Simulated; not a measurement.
# KCl (Sylvite): the effect of functional

KCl (Sylvite):

```
K Cl
1.0
     0.00000    3.08224    3.08224
     3.08224    0.00000    3.08224
     3.08224    3.08224    0.00000
K Cl
1 1
Cartesian
  0.0000 0.0000 0.0000
  3.0822 3.0822 3.0822
```

The cell isn't the ideal one: volume scaled by 0.94.

Alike in all runs:

* Program: an electronic-structure code
* Task: single point
* Potentials or basis: all-electron LAPW, scalar-relativistic
* Basis error allowed: 0.001 eV/atom
* k mesh: 7 × 7 × 7
* Occupations: fermi-dirac, width 0.05 eV
* Spin: no spin polarisation

Problem. One run gave: gap on the mesh 4.95 eV; pressure -0.9 GPa. Which functional did it use?
A. PBEsol
B. LDA
C. r2SCAN

Solution. B.

| functional | cutoff | gap on the mesh (eV) | pressure (GPa) |
| --- | --- | --- | --- |
| LDA | 146 eV (chosen from the basis error) | 4.95 | -0.9 |
| PBEsol | 146 eV (chosen from the basis error) | 5.23 | 0.8 |
| r2SCAN | 145 eV (chosen from the basis error) | 6.06 | 1.4 |

Wall times with 2 atoms in the input: LDA single point, 3.8 s; PBEsol single point, 3.9 s; r2SCAN single point, 4.9 s. They ran on one thread of Intel Xeon Platinum 8259CL (Skylake/Cascade Lake). Each time covers all that its run computed. The hosts were shared, so the times are rough. The program was a development build.
